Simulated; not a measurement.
**BePd under strains and displacements**

Computed with an electronic-structure code, DFT PBE, scalar-relativistic, plane waves, PAW.

Settings: cutoff 420 eV, Γ-centred mesh 14×14×14 on the computed 2-atom cell, Gaussian smearing of 0.10 eV; no spin polarisation.

Reference cell:

```xyz
2
Lattice="2.8130 0.0000 0.0000 0.0000 2.8130 0.0000 0.0000 0.0000 2.8130" Properties=species:S:1:pos:R:3 pbc="T T T"
Be    0.0000    0.0000    0.0000
Pd    1.4065    1.4065    1.4065
```

Each variant moves atoms of this cell by the vectors given, if any (Å), and then applies a symmetric strain (tensor components, Cartesian axes). The reference cell isn't relaxed at this level. Energies are per atom at zero smearing, counted from the lowest variant. Pressure is positive in compression.

1. strain (xx yy zz yz xz xy, %) 4.16 4.16 4.16 0.00 0.00 0.00
2. strain (xx yy zz yz xz xy, %) -0.15 0.54 -0.14 -0.37 1.05 -2.00; moves: Be1 (-0.026, 0.054, 0.001); Pd2 (0.026, -0.054, -0.001)
3. strain (xx yy zz yz xz xy, %) 0.80 0.80 0.80 0.00 0.00 0.00
4. strain (xx yy zz yz xz xy, %) -1.09 -1.09 -1.09 0.00 0.00 0.00
5. strain (xx yy zz yz xz xy, %) -1.32 -1.32 -1.32 0.00 0.00 0.00
6. no strain; moves: Be1 (0.000, 0.225, 0.000)

| result | ΔE (meV/atom) | P (GPa) | largest force (eV/Å) |
| --- | --- | --- | --- |
| A | 0.0 | -1.21 | 0.00 |
| B | 62.1 | -14.38 | 0.00 |
| C | 15.4 | 9.65 | 0.00 |
| D | 20.1 | 3.62 | 0.45 |
| E | 20.3 | 11.21 | 0.00 |
| F | 54.3 | 5.74 | 0.94 |

Question: Which variant gave which result?

Answer: A is 3, B is 1, C is 4, D is 2, E is 5, F is 6. The pressure falls as the cell grows: from the smallest volume to the largest the variants are 5, 4, 6, 2, 3, 1.

Run times: 6 timed runs behind this (PBE single point; inputs of 2 atoms) took 4.2 to 62 s of wall time each (median 5.5 s), on one thread (processor not recorded). Launch command: `dft run input.yaml --threads 1 --pin off --max-ram 1331MiB --backend cpu --events-out ev --progress --plain --runs-dir out`. The program was a development build.
